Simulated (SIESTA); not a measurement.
**ErSi2 in SIESTA: the effect of basis**

ErSi2:

```
Er Si
1.0
     4.07007    0.00000    0.00000
    -2.03504    3.52478    0.00000
     0.00000    0.00000    3.86153
Er Si
1 2
Direct
  0.00000 0.00000 0.00000
  0.33333 0.66667 0.50000
  0.66667 0.33333 0.50000
```

The cell comes from a database or a generator and needn't be the stable form of this composition.

Alike in all runs:

| Property | Result |
| --- | --- |
| Program | SIESTA 5.4.2 |
| Task | band structure |
| Functional | PBEsol |
| Potentials or basis | PseudoDojo 0.4 standard with PseudoDojo 3+ lanthanides (4f in the core) (PBE and PBEsol files) |
| Grid cutoff | 800 Ry |
| Energy shift | 0.003 Ry |
| k mesh | 8 × 8 × 7 |
| Occupations | fermi-dirac, width 0.05 eV |
| Spin | collinear spin, ferromagnetic start |
| Starting moments | [3.0, 0.0, 0.0] μB |

```csv
basis,pressure (GPa)
SZ,?
SZP,-0.6
DZ,5.4
DZP,-1.8
TZP,-2.0
TZDP,-1.9
```

Problem. What does the run with basis SZ give?

Solution. Pressure 8.9 GPa.

Caveats: the magnetic or orbital state may not be the lowest; the potentials were made for another functional, which shifts forces and pressure; short orbitals over semicore shells can move pressures by several GPa; the basis of atomic orbitals isn't converged, which shifts pressures, moduli and gaps; the basis has no polarisation orbitals (some runs).

Run times: 6 timed runs behind this (PBEsol band structure; inputs of 3 atoms) took 44 s to 8 min of wall time each (median 3 min), on one thread of Intel Xeon 6975P-C (Granite Rapids). Launch command of the longest: `siesta < ErSi2.fdf > ErSi2.out 2>&1`. The hosts were shared with other jobs.
